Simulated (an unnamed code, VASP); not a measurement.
# In3Sn5Te8 (Sn0.6In0.4Te, rock salt): VASP beside the unnamed code, part 2 of 2

Aim: how closely do two programs agree when they are given the same cell, functional and k mesh? The cell is invented: As first built, before any earlier steps moved the atoms or strained the cell (in the runner's words): 1x2x2 conventional cells of the SnTe type (32 atoms: 6 In, 10 Sn, 16 Te); Sn/In share their sites, the best of 600 random draws by like-pair counts in two shells; start lattice by linear mixing of the end members' cells; atoms moved at random by 0.02 A. It may not be a known or stable phase. Of the first pair: The structure shown is the start of the unnamed-code relaxation below; VASP solves that cell, so the two are compared at the walk's first step.

VASP 6.6.1 and the unnamed code.

So far: The starting structure; the unnamed code: relaxation, LDA.

## (3) VASP: single point, LDA, start cell, pair 1

Level of this step: LDA; plane waves and PAW (In_d, Sn_d, Te); invented cell (VASP).

The same cell, functional (in two slightly different forms), mesh and smearing now go to VASP, with its own data sets.

Lines of VASP's logs that name or quote its potential files are left out.

INCAR reads:

```
SYSTEM = In3Sn5Te8
PREC = Accurate
ENCUT = 400
EDIFF = 1E-06
NELM = 120
ISMEAR = 1
SIGMA = 0.15
LREAL = Auto
ALGO = Normal
GGA = PW92
NBANDS = 184
LORBIT = 11
LWAVE = .FALSE.
LCHARG = .FALSE.
ISIF = 2
ISYM = 0
LASPH = .TRUE.
GGA_COMPAT = .FALSE.
KPAR = 4
```

POSCAR reads:

```
In3Sn5Te8
1.0
    6.2450200000      0.0000000000      0.0000000000
    0.0000000000     12.4900400000      0.0000000000
    0.0000000000      0.0000000000     12.4900400000
In Sn Te
6 10 16
Direct
    0.4914635982      0.0009687719      0.2495988804
    0.4951945710      0.2511120861      0.9999167337
    0.0094475278      0.7464427656      0.2487101723
    0.0001601276      0.4993899139      0.5010392281
    0.5028486698      0.5007670112      0.7501096874
    0.4977726252      0.7502938341      0.5014315407
    0.0003843062      0.9966421244      0.0026981499
    0.9984275471      0.2514083222      0.2492065678
    0.0034747687      0.9994763828      0.5024003126
    0.0041953428      0.2489663764      0.7453298788
    0.5011192919      0.9984195407      0.7515828612
    0.5012153684      0.2494067273      0.4984931994
    0.9972906412      0.5023602807      0.0015532376
    0.4993258628      0.5005268198      0.2514803796
    0.4994219394      0.7471072951      0.0026661244
    0.9989719809      0.7490288262      0.7500536427
    0.4969559745      0.9982674195      0.0003682935
    0.4977566125      0.2507037608      0.2506637289
    0.0063730781      0.9995884721      0.2501593270
    0.9982994450      0.2519287368      0.0008086443
    0.5012794194      0.0030584370      0.5004867879
    0.5009271387      0.2479335535      0.7472273908
    0.9984115343      0.0001921531      0.7482762265
    0.9970024115      0.2512401882      0.4991176970
    0.4981889570      0.4994859904      0.9982834322
    0.5028326571      0.7523274545      0.2516965518
    0.0049959808      0.4968839171      0.2514883859
    0.9996445168      0.7522473907      0.9990120128
    0.5027045550      0.5029127209      0.5010392281
    0.5005428325      0.7498134514      0.7509183317
    0.9995644530      0.4982209825      0.7510864657
    0.0055244018      0.7507261786      0.5018318596
```

KPOINTS reads:

```
Points of the shifted mesh
16
Reciprocal
 0.1250000000  0.2500000000  0.2500000000 1
 0.1250000000  0.2500000000  0.7500000000 1
 0.1250000000  0.7500000000  0.2500000000 1
 0.1250000000  0.7500000000  0.7500000000 1
 0.3750000000  0.2500000000  0.2500000000 1
 0.3750000000  0.2500000000  0.7500000000 1
 0.3750000000  0.7500000000  0.2500000000 1
 0.3750000000  0.7500000000  0.7500000000 1
 0.6250000000  0.2500000000  0.2500000000 1
 0.6250000000  0.2500000000  0.7500000000 1
 0.6250000000  0.7500000000  0.2500000000 1
 0.6250000000  0.7500000000  0.7500000000 1
 0.8750000000  0.2500000000  0.2500000000 1
 0.8750000000  0.2500000000  0.7500000000 1
 0.8750000000  0.7500000000  0.2500000000 1
 0.8750000000  0.7500000000  0.7500000000 1
```

Potentials, in the order of the species: In_d, Sn_d and Te (LDA family, release 64).

On the command line:

```console
$ mpirun -np 4 vasp_std
```

Numbers of over 12 decimals in the logs are rounded to 6 here.

The log of the run:

```text
[banner, memory and clock lines left out]
running    4 mpi-ranks, on    1 nodes
[...]
|                                                                             |
|               ----> ADVICE to this user running VASP <----                  |
|                                                                             |
|     You enforced a specific xc type in the INCAR file but a different       |
|     [... a line on the potential file left out ...]
|     I HOPE YOU KNOW WHAT YOU ARE DOING!                                     |
|                                                                             |

 LDA part: xc-table for (Slater(with rela. corr.)+PW92), standard interpolation
 POSCAR, INCAR and KPOINTS ok, starting setup
[...]
entering main loop
       N       E                     dE             d eps       ncg     rms          rms(c)
DAV:   1     0.348492420338E+04    0.34849E+04   -0.11123E+05  5888   0.169E+03
DAV:   2     0.561032843622E+03   -0.29239E+04   -0.28720E+04  5888   0.494E+02
DAV:   3    -0.646736297310E+02   -0.62571E+03   -0.59668E+03  6672   0.219E+02
DAV:   4    -0.130635663874E+03   -0.65962E+02   -0.63880E+02  6960   0.674E+01
[...]
DAV:  12    -0.133658131046E+03    0.49229E-05   -0.97702E-05  8512   0.293E-02    0.656E-02
DAV:  13    -0.133658128152E+03    0.28940E-05   -0.18109E-05  7152   0.148E-02    0.176E-02
DAV:  14    -0.133658127706E+03    0.44674E-06   -0.72291E-06  5416   0.111E-02
   1 F= -.13365813E+03 E0= -.13364495E+03  d E =-.395399E-01
```

OUTCAR, selected parts (step 3):

```text
  Total      -10.3119746     -8.2886287     -8.2606753      0.1644021     -0.0654719     -0.0065351
  in kB      -16.9586363    -13.6311274    -13.5851564      0.2703688     -0.1076723     -0.0107473
  external PRESSURE =     -14.7249734 kB  Pullay stress =       0.0000000 kB

 POSITION                                       TOTAL-FORCE (eV/Angst)
 -----------------------------------------------------------------------------------
      3.06920      0.01210      3.11750         0.157985     -0.063733      0.031819
      3.09250      3.13640     12.48900         0.040204     -0.094626     -0.052327
      0.05900      9.32310      3.10640        -0.083346      0.131572      0.165479
      0.00100      6.23740      6.25800         0.022373      0.140010      0.069471
      3.14030      6.25460      9.36890        -0.031044     -0.067816     -0.082430
      3.10860      9.37120      6.26290         0.076871     -0.023711     -0.053983
      0.00240     12.44810      0.03370        -0.028921      0.221931      0.080359
      6.23520      3.14010      3.11260         0.007402     -0.209038     -0.106380
      0.02170     12.48350      6.27500        -0.028330     -0.143746     -0.195978
      0.02620      3.10960      9.30920        -0.028625      0.121371      0.180635
      3.12950     12.47030      9.38730        -0.021142      0.068479     -0.005854
      3.13010      3.11510      6.22620        -0.027797      0.146005      0.059161
      6.22810      6.27450      0.01940         0.017259     -0.179759     -0.107870
      3.11830      6.25160      3.14100         0.040750      0.097502      0.068739
[...]
-----------------------------------------------------------------------------------
    total drift:                               -0.010225      0.021390      0.015645

  FREE ENERGIE OF THE ION-ELECTRON SYSTEM (eV)
  ---------------------------------------------------
  free  energy   TOTEN  =      -133.6581277056 eV

  energy  without entropy=     -133.6185877947  energy(sigma->0) =     -133.64494774

[... 3 further parts left out ...]
[key lines of the parts left out:]
E-fermi :   6.4939
```

The k-mesh is coarse for a metal.

The run ends at a pressure of -1.47 GPa, with forces up to 0.24 eV/Å.

## (4) Differences

Known differences besides the potentials themselves: the data sets hold 474 valence electrons in the unnamed code (on its default PAW (the set named soft_2) files) and 314 in VASP; the cutoff is 420 eV in the unnamed code and 400 eV in VASP (PREC = Accurate, projectors in real space); VASP's log shows a relativistic correction to its local exchange, the unnamed code's none. Total energies have different zeros and are not compared.

Forces on 10 of the 32 atoms, those with the largest forces and the largest differences (eV/Å; atoms numbered as in POSCAR):

```csv
atom,"unnamed code x, y, z","VASP x, y, z"
In3,"-0.082, 0.132, 0.164","-0.083, 0.132, 0.165"
Sn7,"-0.028, 0.218, 0.081","-0.029, 0.222, 0.080"
Sn8,"0.008, -0.206, -0.105","0.007, -0.209, -0.106"
Sn9,"-0.028, -0.142, -0.190","-0.028, -0.144, -0.196"
Sn10,"-0.028, 0.120, 0.176","-0.029, 0.121, 0.181"
Sn16,"0.026, -0.127, -0.179","0.026, -0.130, -0.181"
Te18,"0.030, -0.078, -0.152","0.014, -0.073, -0.146"
Te25,"0.005, -0.077, 0.009","-0.002, -0.081, -0.006"
Te27,"-0.064, 0.210, 0.042","-0.064, 0.207, 0.043"
Te30,"-0.012, -0.035, 0.018","-0.006, -0.044, 0.042"
```

The forces differ by 4.9 meV/Å r.m.s., which is 5.4 % of the r.m.s. force of 0.091 eV/Å (both taken over all components).

## (5) the unnamed code: relaxation, LDA

This run makes the geometry at which the two programs are then compared. The cell compared in this pair holds 942.16 Å³, against 974.23 Å³ for the pair before.

The structure compared here is the end of the unnamed-code relaxation.

This is the run of step 2 again, met here at its other cell.

## (6) VASP: single point, LDA, relaxed cell, pair 2

The same cell, functional (in two slightly different forms), mesh and smearing now go to VASP, with its own data sets.

Edit INCAR of step 3 so:

```diff
@@ -2,3 +2,3 @@
 PREC = Accurate
-ENCUT = 400
+ENCUT = 500
 EDIFF = 1E-06
```

POSCAR reads:

```
In3Sn5Te8
1.0
    6.1677810000      0.0008250000     -0.0000120000
    0.0016490000     12.3589790000      0.0008520000
   -0.0000240000      0.0008520000     12.3598560000
In Sn Te
6 10 16
Direct
    0.5002400000      0.9992400000      0.2509900000
    0.5004100000      0.2503000000      0.0006300000
    0.0004300000      0.7501600000      0.2501800000
    0.0002300000      0.4999500000      0.5005600000
    0.5006000000      0.5007100000      0.7495000000
    0.5004100000      0.7495400000      0.4999700000
    0.0002700000      0.0000800000      0.0021300000
    0.0002600000      0.2484100000      0.2497400000
    0.0002000000      0.9952600000      0.4979800000
    0.0004700000      0.2517700000      0.7504600000
    0.5004500000      0.0007800000      0.7510700000
    0.5005100000      0.2522500000      0.5007900000
    0.0002600000      0.4993900000      0.9988400000
    0.5006100000      0.5022700000      0.2526200000
    0.5003800000      0.7504300000      0.0026800000
    0.0004300000      0.7476400000      0.7455600000
    0.5002400000      0.0018300000      0.0011800000
    0.5002000000      0.2481700000      0.2487200000
    0.0002500000      0.9984100000      0.2507000000
    0.0003400000      0.2503600000      0.0006100000
    0.5002400000      0.0000200000      0.5001500000
    0.5004200000      0.2508800000      0.7521600000
    0.0004200000      0.9999100000      0.7501600000
    0.0003900000      0.2498900000      0.5002500000
    0.5002000000      0.4983900000      0.9985700000
    0.5004700000      0.7522000000      0.2509700000
    0.0004800000      0.5012300000      0.2516200000
    0.0004000000      0.7498700000      0.0002000000
    0.5002800000      0.5005700000      0.5024900000
    0.5003600000      0.7498700000      0.7504500000
    0.0004600000      0.5003900000      0.7488400000
    0.0004000000      0.7476900000      0.4979700000
```

KPOINTS is that of step 3.

On the command line:

```console
$ mpirun -np 4 vasp_std
```

The log of the run:

```text
[banner, memory and clock lines left out]
running    4 mpi-ranks, on    1 nodes
[...]
[... a notice as in an earlier step ...]

 LDA part: xc-table for (Slater(with rela. corr.)+PW92), standard interpolation
 POSCAR, INCAR and KPOINTS ok, starting setup
[...]
entering main loop
       N       E                     dE             d eps       ncg     rms          rms(c)
DAV:   1     0.393928683747E+04    0.39393E+04   -0.12482E+05  5888   0.197E+03
DAV:   2     0.699186945790E+03   -0.32401E+04   -0.31837E+04  5888   0.582E+02
DAV:   3    -0.445312590576E+02   -0.74372E+03   -0.70895E+03  6640   0.243E+02
DAV:   4    -0.129811452394E+03   -0.85280E+02   -0.82484E+02  7072   0.766E+01
[...]
DAV:  11    -0.133923967791E+03    0.64371E-04   -0.30481E-04  8344   0.800E-02    0.123E-01
DAV:  12    -0.133923966010E+03    0.17811E-05   -0.85619E-05  7328   0.236E-02    0.452E-02
DAV:  13    -0.133923966205E+03   -0.19461E-06   -0.57185E-06  5840   0.115E-02
   1 F= -.13392397E+03 E0= -.13391188E+03  d E =-.362450E-01
```

Parts of OUTCAR (step 6):

```text
  Total        0.3386389      0.3244685      0.3271428     -0.0235878      0.0295985      0.0016701
  in kB        0.5758673      0.5517701      0.5563178     -0.0401119      0.0503333      0.0028400
  external PRESSURE =       0.5613184 kB  Pullay stress =       0.0000000 kB

 POSITION                                       TOTAL-FORCE (eV/Angst)
 -----------------------------------------------------------------------------------
      3.08701     12.35021      3.10305         0.000294     -0.000654      0.003142
      3.08683      3.09387      0.00799        -0.001334     -0.000310     -0.003745
      0.00388      9.27143      3.09283         0.005229      0.009370      0.016067
      0.00223      6.17930      6.18728         0.004904      0.004044      0.004956
      3.08840      6.18932      9.26413        -0.000815     -0.002588     -0.001425
      3.08764      9.26439      6.18019        -0.000479     -0.006328     -0.004421
      0.00167      0.00099      0.02633        -0.002290      0.001540     -0.004805
      0.00201      3.07031      3.08696        -0.000053      0.002453      0.000908
      0.00286     12.30082      6.15581         0.000771      0.010570     -0.004362
      0.00330      3.11226      9.27579         0.001221      0.003796      0.002574
      3.08665      0.01069      9.28311        -0.000841     -0.007093     -0.003892
      3.08744      3.11839      6.18990        -0.001779     -0.005554     -0.005335
      0.00240      6.17280     12.34594        -0.002451      0.001092      0.005088
      3.08848      6.20817      3.12277        -0.003817     -0.008579     -0.002124
[...]
-----------------------------------------------------------------------------------
    total drift:                                0.003447      0.005825      0.018352

  FREE ENERGIE OF THE ION-ELECTRON SYSTEM (eV)
  ---------------------------------------------------
  free  energy   TOTEN  =      -133.9239662046 eV

  energy  without entropy=     -133.8877212383  energy(sigma->0) =     -133.91188455

[... 1 part as in an earlier step ...]

[... 2 further parts left out ...]
[key lines of the parts left out:]
E-fermi :   6.9391
```

The run ends at a pressure of 0.06 GPa, with forces up to 0.022 eV/Å.

## (7) Differences

What differs besides the data sets and the points named for the pairs above, as far as they apply: the data sets hold 474 valence electrons in the unnamed code (on its default PAW (the set named soft_2) files) and 314 in VASP; the cutoff is 420 eV in the unnamed code and 500 eV in VASP (PREC = Accurate, projectors in real space); the unnamed code's pressure holds a Pulay correction, VASP's none. Total energies have different zeros and are not compared.

Compared:

```csv
quantity,unnamed code,VASP,difference
pressure (GPa),0.00,0.06,-0.06
```

The largest component of a force difference here is 12 meV/Å.

## (8) What came out

- r.m.s. force difference (single point, LDA, start cell, pair 1): 4.9 meV/Å
- difference in pressure (single point, LDA, relaxed cell, pair 2): -0.057 GPa

What this shows: The r.m.s. force difference is 4.9 meV/Å (single point, LDA, start cell, pair 1), within the 12 meV/Å picked in this series as the mark of a large difference. The data sets hold unlike numbers of valence electrons (474 in the unnamed code and 314 in VASP), so part of the differences may come from the potentials. 1 further pair of this series is not shown here. How closely two codes agree says nothing of how well the functional describes the real material.

[Lines on the potential files, build, host, timing and source positions are cut from VASP's logs without a mark.]

[Logs are printed without paths, hosts, clocks, repeated set-up lines and the standing remarks that a program may print on its own settings, such as how far it seeks lower states.]

[Hosts, paths, dates, database ids (printed as entryN), source tags and the programs' standing remarks are cut or masked in the printed files.]

[VASP runs that did not converge can be left out without a line of their own.]
